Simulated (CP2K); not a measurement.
# Te2Pd (Merenskyite) (P-3m1) in CP2K: notebook, part 2 of 2

CP2K 2026.2. The steps go on from the part before.

## 3. Band structure, r2SCAN

Input file te2pd_bands.inp:

```
&GLOBAL
  PROJECT te2pd_bands
  RUN_TYPE ENERGY_FORCE
  PRINT_LEVEL LOW
&END GLOBAL
&FORCE_EVAL
  METHOD QS
  STRESS_TENSOR ANALYTICAL
  &DFT
    BASIS_SET_FILE_NAME BASIS_MOLOPT_UZH
    POTENTIAL_FILE_NAME POTENTIAL_UZH
    &MGRID
      CUTOFF 675
      REL_CUTOFF 60
      NGRIDS 5
    &END MGRID
    &QS
      METHOD GPW
      EPS_DEFAULT 1.0E-10
    &END QS
    &KPOINTS
      SCHEME MONKHORST-PACK 8 8 5
      GAMMA_CENTERED T
      SYMMETRY T
      SYMMETRY_BACKEND SPGLIB
    &END KPOINTS
    &SCF
      SCF_GUESS ATOMIC
      EPS_SCF 1.0E-6
      MAX_SCF 100
      ADDED_MOS 15
      CHOLESKY OFF
      EPS_EIGVAL 1.0E-7
      &DIAGONALIZATION ON
        ALGORITHM STANDARD
      &END DIAGONALIZATION
      &MIXING ON
        METHOD BROYDEN_MIXING
        ALPHA 0.4
        BETA 1.5
        NBUFFER 8
      &END MIXING
      &SMEAR ON
        METHOD FERMI_DIRAC
        ELECTRONIC_TEMPERATURE 1160.45
      &END SMEAR
    &END SCF
    &XC
      &XC_FUNCTIONAL
        &MGGA_X_R2SCAN
        &END MGGA_X_R2SCAN
        &MGGA_C_R2SCAN
        &END MGGA_C_R2SCAN
      &END XC_FUNCTIONAL
    &END XC
    &PRINT
      &KPOINTS ON
      &END KPOINTS
      &MULLIKEN ON
      &END MULLIKEN
      &MO ON
        ENERGIES T
        OCCUPATION_NUMBERS T
        &EACH
          QS_SCF 0
        &END EACH
        ADD_LAST NUMERIC
      &END MO
      &BAND_STRUCTURE
        FILE_NAME bands.bs
        ADDED_MOS 6
        &KPOINT_SET
          UNITS B_VECTOR
          NPOINTS 8
          SPECIAL_POINT GAMMA 0.00000000 0.00000000 0.00000000
          SPECIAL_POINT M 0.50000000 0.00000000 0.00000000
          SPECIAL_POINT K 0.33333333 0.33333333 0.00000000
          SPECIAL_POINT GAMMA 0.00000000 0.00000000 0.00000000
          SPECIAL_POINT A 0.00000000 0.00000000 0.50000000
          SPECIAL_POINT L 0.50000000 0.00000000 0.50000000
          SPECIAL_POINT H 0.33333333 0.33333333 0.50000000
          SPECIAL_POINT A 0.00000000 0.00000000 0.50000000
        &END KPOINT_SET
        &KPOINT_SET
          UNITS B_VECTOR
          NPOINTS 8
          SPECIAL_POINT L 0.50000000 0.00000000 0.50000000
          SPECIAL_POINT M 0.50000000 0.00000000 0.00000000
        &END KPOINT_SET
        &KPOINT_SET
          UNITS B_VECTOR
          NPOINTS 8
          SPECIAL_POINT K 0.33333333 0.33333333 0.00000000
          SPECIAL_POINT H 0.33333333 0.33333333 0.50000000
        &END KPOINT_SET
      &END BAND_STRUCTURE
    &END PRINT
  &END DFT
  &SUBSYS
    &CELL
      A 4.0365000000 0.0000000000 0.0000000000
      B -2.0182500000 3.4957115424 0.0000000000
      C 0.0000000000 0.0000000000 5.1262000000
      PERIODIC XYZ
    &END CELL
    &COORD
      SCALED
      Te  0.6666666667 0.3333333333 0.7500000000
      Te  0.3333333333 0.6666666667 0.2500000000
      Pd  0.0000000000 0.0000000000 0.0000000000
    &END COORD
    &KIND Te
      BASIS_SET TZVP-MOLOPT-SCAN-GTH-q6
      POTENTIAL GTH-SCAN-q6
    &END KIND
    &KIND Pd
      BASIS_SET TZVP-MOLOPT-SCAN-GTH-q18
      POTENTIAL GTH-SCAN-q18
    &END KIND
    &PRINT
      &ATOMIC_COORDINATES ON
      &END ATOMIC_COORDINATES
      &CELL ON
      &END CELL
    &END PRINT
  &END SUBSYS
  &PRINT
    &FORCES ON
    &END FORCES
    &STRESS_TENSOR ON
    &END STRESS_TENSOR
  &END PRINT
&END FORCE_EVAL
```

Potentials or basis: POTENTIAL_UZH Te GTH-SCAN-q6, Pd GTH-SCAN-q18; TZVP-MOLOPT-SCAN-GTH basis.

Command:

```sh
$ OMP_NUM_THREADS=2 cp2k.psmp -i te2pd_bands.inp -o te2pd_bands.out
```

Results (log left out):

```yaml
Free_energy: -3850.0258 eV
Pressure: 8.5 GPa
Largest_force: 1.208 eV/Å
Band_gap_on_the_k_mesh: none (metal or under the smearing width)
Mulliken_charges: Te +0.27; Pd -0.55 e
```

Forces in eV/Å, atoms in the order of the input:
```
Te   0.000  0.000 -1.208
Te   0.000  0.000  1.208
Pd   0.000  0.000  0.000
```

Stress tensor (GPa, compression positive):
```
8.74 0.00 0.00
0.00 8.74 0.00
0.00 0.00 8.10
```

Levels at the corners of the path, in eV from the Fermi level:
| point | band 13 | band 14 | band 15 | band 16 | band 17 | band 18 |
| --- | --- | --- | --- | --- | --- | --- |
| Γ | -0.38 | -0.38 | 0.83 | 0.83 | 1.68 | 3.75 |
| M | -3.49 | -3.16 | -2.63 | 0.17 | 2.42 | 4.20 |
| K | -2.04 | -2.04 | -1.76 | -0.32 | -0.32 | 4.40 |
| Γ | -0.38 | -0.38 | 0.83 | 0.83 | 1.68 | 3.75 |
| A | -1.03 | -1.03 | -0.92 | 1.92 | 1.92 | 5.18 |
| L | -3.26 | -2.52 | -0.44 | 0.40 | 1.33 | 5.65 |
| H | -3.70 | -2.94 | -2.94 | 2.45 | 2.45 | 7.72 |
| A | -1.03 | -1.03 | -0.92 | 1.92 | 1.92 | 5.18 |
| L | -3.26 | -2.52 | -0.44 | 0.40 | 1.33 | 5.65 |
| M | -3.49 | -3.16 | -2.63 | 0.17 | 2.42 | 4.20 |
| K | -2.04 | -2.04 | -1.76 | -0.32 | -0.32 | 4.40 |
| H | -3.70 | -2.94 | -2.94 | 2.45 | 2.45 | 7.72 |

Caveat: Mulliken charges move with the basis; spin-orbit coupling is left out, which moves the levels of the heavy elements; the cell's inner coordinates are idealised or old, which leaves forces on the atoms; the basis of atomic orbitals isn't converged, which shifts pressures, moduli and gaps.

## 4. Band structure, TB-mBJ

Edit te2pd_bands.inp of step 3 so:

```diff
@@ -2,3 +2,3 @@
   PROJECT te2pd_bands
-  RUN_TYPE ENERGY_FORCE
+  RUN_TYPE ENERGY
   PRINT_LEVEL LOW
@@ -7,3 +7,2 @@
   METHOD QS
-  STRESS_TENSOR ANALYTICAL
   &DFT
@@ -12,3 +11,3 @@
     &MGRID
-      CUTOFF 675
+      CUTOFF 750
       REL_CUTOFF 60
@@ -18,3 +17,3 @@
       METHOD GPW
-      EPS_DEFAULT 1.0E-10
+      EPS_DEFAULT 1.0E-9
     &END QS
@@ -44,3 +43,3 @@
         METHOD FERMI_DIRAC
-        ELECTRONIC_TEMPERATURE 1160.45
+        ELECTRONIC_TEMPERATURE [K] 116.045
       &END SMEAR
@@ -49,6 +48,6 @@
       &XC_FUNCTIONAL
-        &MGGA_X_R2SCAN
-        &END MGGA_X_R2SCAN
-        &MGGA_C_R2SCAN
-        &END MGGA_C_R2SCAN
+        &MGGA_X_TB09
+        &END MGGA_X_TB09
+        &LDA_C_PW
+        &END LDA_C_PW
       &END XC_FUNCTIONAL
@@ -70,6 +69,6 @@
         FILE_NAME bands.bs
-        ADDED_MOS 6
+        ADDED_MOS 2
         &KPOINT_SET
           UNITS B_VECTOR
-          NPOINTS 8
+          NPOINTS 6
           SPECIAL_POINT GAMMA 0.00000000 0.00000000 0.00000000
@@ -85,3 +84,3 @@
           UNITS B_VECTOR
-          NPOINTS 8
+          NPOINTS 6
           SPECIAL_POINT L 0.50000000 0.00000000 0.50000000
@@ -91,3 +90,3 @@
           UNITS B_VECTOR
-          NPOINTS 8
+          NPOINTS 6
           SPECIAL_POINT K 0.33333333 0.33333333 0.00000000
@@ -112,8 +111,8 @@
     &KIND Te
-      BASIS_SET TZVP-MOLOPT-SCAN-GTH-q6
-      POTENTIAL GTH-SCAN-q6
+      BASIS_SET TZVP-MOLOPT-PBE-GTH-q6
+      POTENTIAL GTH-PBE-q6
     &END KIND
     &KIND Pd
-      BASIS_SET TZVP-MOLOPT-SCAN-GTH-q18
-      POTENTIAL GTH-SCAN-q18
+      BASIS_SET TZVP-MOLOPT-PBE-GTH-q18
+      POTENTIAL GTH-PBE-q18
     &END KIND
@@ -129,4 +128,2 @@
     &END FORCES
-    &STRESS_TENSOR ON
-    &END STRESS_TENSOR
   &END PRINT
```

Potentials or basis: POTENTIAL_UZH Te GTH-PBE-q6, Pd GTH-PBE-q18; TZVP-MOLOPT-PBE-GTH basis.

Command:

```sh
$ OMP_NUM_THREADS=2 cp2k.psmp -i te2pd_bands.inp -o te2pd_bands.out
```

The run converged. Its results:

| Property | Result |
| --- | --- |
| Band gap on the k mesh | none (metal or under the smearing width) |
| Mulliken charges | Te +0.30; Pd -0.60 e |

Levels at the corners of the path, in eV from the Fermi level:
```tsv
point	band 13	band 14	band 15	band 16	band 17	band 18
Γ	-0.26	-0.26	0.78	0.78	1.81	3.39
M	-3.31	-3.02	-2.61	0.08	2.37	3.78
K	-2.01	-2.01	-1.63	-0.41	-0.41	3.95
Γ	-0.26	-0.26	0.78	0.78	1.81	3.39
A	-0.95	-0.88	-0.88	1.85	1.85	4.83
L	-3.27	-2.35	-0.38	0.33	1.25	5.28
H	-3.68	-2.97	-2.97	2.46	2.46	7.36
A	-0.95	-0.88	-0.88	1.85	1.85	4.83
L	-3.27	-2.35	-0.38	0.33	1.25	5.28
M	-3.31	-3.02	-2.61	0.08	2.37	3.78
K	-2.01	-2.01	-1.63	-0.41	-0.41	3.95
H	-3.68	-2.97	-2.97	2.46	2.46	7.36
```

Caveat: Mulliken charges move with the basis; this is a model potential without an energy functional, so only levels have meaning; the potentials were made for another functional, which shifts forces and pressure; spin-orbit coupling is left out, which moves the levels of the heavy elements; the cell's inner coordinates are idealised or old, which leaves forces on the atoms; the basis of atomic orbitals isn't converged, which shifts pressures, moduli and gaps.

## 5. Overview

| level | potentials or basis | smearing | EPS_DEFAULT | points a segment of the path (NPOINTS) | bands added on the path | CUTOFF of the grids | gap on the mesh (eV) | pressure (GPa) | largest force (eV/Å) |
| --- | --- | --- | --- | --- | --- | --- | --- | --- | --- |
| PBEsol | POTENTIAL_UZH Te GTH-PBE-q6, Pd GTH-PBE-q18; TZVP-MOLOPT-PBE-GTH basis | fermi-dirac 0.01 eV | 1.0E-10 | 8 | 6 | 500 Ry | none | 6.3 | 1.12 |
| r2SCAN | POTENTIAL_UZH Te GTH-SCAN-q6, Pd GTH-SCAN-q18; TZVP-MOLOPT-SCAN-GTH basis | fermi-dirac 0.1 eV | 1.0E-10 | 8 | 6 | 675 Ry | none | 8.5 | 1.21 |
| TB-mBJ | POTENTIAL_UZH Te GTH-PBE-q6, Pd GTH-PBE-q18; TZVP-MOLOPT-PBE-GTH basis | fermi-dirac 0.01 eV | 1.0E-9 | 6 | 2 | 750 Ry | none | - | - |

Alike in all rows: task band structure; no spin polarisation; cell as given; k mesh 8 × 8 × 5.

Caveats: spin-orbit coupling is left out, which moves the levels of the heavy elements; the cell's inner coordinates are idealised or old, which leaves forces on the atoms; the basis of atomic orbitals isn't converged, which shifts pressures, moduli and gaps; the potentials were made for another functional, which shifts forces and pressure (some runs); this is a model potential without an energy functional, so only levels have meaning (some runs).

Absolute energies hang on the potentials; compare differences alone.
